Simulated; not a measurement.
Computed properties of AgI

```
Ag I
1.0
     4.58000    0.00000    0.00000
     0.00000    4.58000    0.00000
     0.00000    0.00000    6.00000
Ag I
2 2
Cartesian
  0.0000 0.0000 0.0000
  2.2900 2.2900 0.0000
  2.2900 0.0000 1.8000
  0.0000 2.2900 4.2000
```

Atom numbers follow the list: Ag1, Ag2, I3, I4.

The geometry is COD entry 1509387, unchecked; take it as a test cell.

No spin–orbit coupling, which matters for the heavy atoms here.

Methods: DFT, LDA, all-electron LAPW, scalar-relativistic; DFT, LDA, PAW with the program's default frozen-core files, scalar-relativistic.

For LAPW: a Γ-centred 6×6×5 k mesh, Fermi–Dirac smearing of 0.02 eV, basis error target 1 meV/atom, no spin polarisation. PAW takes a cutoff of 420 eV at this cell (files made with PBE, cores remade for this functional). The runs share mesh, smearing and spin set-up. Values come from LAPW unless marked.

* Löwdin charges (with 0.28 e of the cell spilling out of the atomic basis, so their sizes and signs hang on that basis): Ag1 0.43, I3 -0.29 e
* Band gap: 1.07 eV, direct at Γ
* Largest force: 0.677 eV/Å on I4
* Volume per atom: 31.46 Å³

Predict this quantity. Bader charges (from the PAW run).

Ag1 +0.22, I3 -0.22 e.

Predict this quantity. Pressure at this cell.

-4.03 GPa.

Give the computed value. Stress xx, yy, zz (compression positive).

-4.28, -4.28, -3.53 GPa.

Time and hardware: of two timed runs behind this (inputs of 4 atoms), the shorter needed 53 s of wall time and the longer 1.9 min, on one thread of Intel Xeon Platinum 8259CL (Skylake/Cascade Lake). Launch command: `dft run input.yaml --threads 1 --pin off --max-ram 4096MiB --backend cpu --events-out ev --progress --plain --runs-dir out`. The hosts were shared with other jobs. The program was a development build.
